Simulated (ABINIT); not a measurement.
Write the native input for ABINIT 10.8.3 (patched build) that does the following.

- Task: single point
- Functional: PBE
- Potentials or basis: JTH PAW PBE v2.0
- Cutoff: 707 eV
- k mesh: 7 × 7 × 7
- Occupations: fermi-dirac, width 0.05 eV
- Spin: collinear spin, ferromagnetic start
- Starting moments: [0.0, 0.0, 0.0, 4.0] μB
- Fine-grid cutoff: 1306.15 eV

The structure of MnPt3 lies in POSCAR:

```
MnPt3
1.0
    3.9000000000      0.0000000000      0.0000000000
    0.0000000000      3.9000000000      0.0000000000
    0.0000000000      0.0000000000      3.9000000000
Pt Mn
3 1
Direct
    0.5000000000      0.5000000000      0.0000000000  Pt
    0.5000000000      0.0000000000      0.5000000000  Pt
    0.0000000000      0.5000000000      0.5000000000  Pt
    0.0000000000      0.0000000000      0.0000000000  Mn
```

One way to write it, as run:

run.abi

```
# Pseudopotentials
pp_dirpath "./"
pseudos "Pt.GGA_PBE-JTH.xml, Mn.GGA_PBE-JTH.xml"

# Structure
structure "poscar:POSCAR"
natom 4

# Plane-wave basis
ecut 707.496042 eV
pawecutdg 48.0
pawxcdev 0

# k points
kptopt 1
ngkpt 7 7 7
nshiftk 1
shiftk 0.0 0.0 0.0

# Exchange and correlation
ixc 11

# Bands and occupations
nband 28
occopt 3
tsmear 0.05 eV

# Spin
nsppol 2
spinat
     0.0000000000     0.0000000000     0.0000000000
     0.0000000000     0.0000000000     0.0000000000
     0.0000000000     0.0000000000     0.0000000000
     0.0000000000     0.0000000000     4.0000000000

# SCF cycle
nstep 100
tolvrs 1.0e-9

# Output
iomode 3
prtwf 0
prtden 0
prteig 0
prtebands 0
enunit 1
```

Potentials or basis: JTH PAW PBE v2.0.

The run is started by

```bash
$ abinit run.abi > log 2>&1
```

Results of the run:

```json
{
 "Pressure": "5.4 GPa",
 "Band gap on the k mesh": "none (metal or under the smearing width)",
 "Net moment": "4.23 μB per cell",
 "Site moments": "Pt +0.15; Mn +3.66 μB",
 "Valence electrons inside the program's atomic spheres": "Pt 8.64; Mn 13.10"
}
```

Run time: 4.3 min on 1 thread of Arm Neoverse V1, with other jobs on the host, peak memory 0.24 GiB.
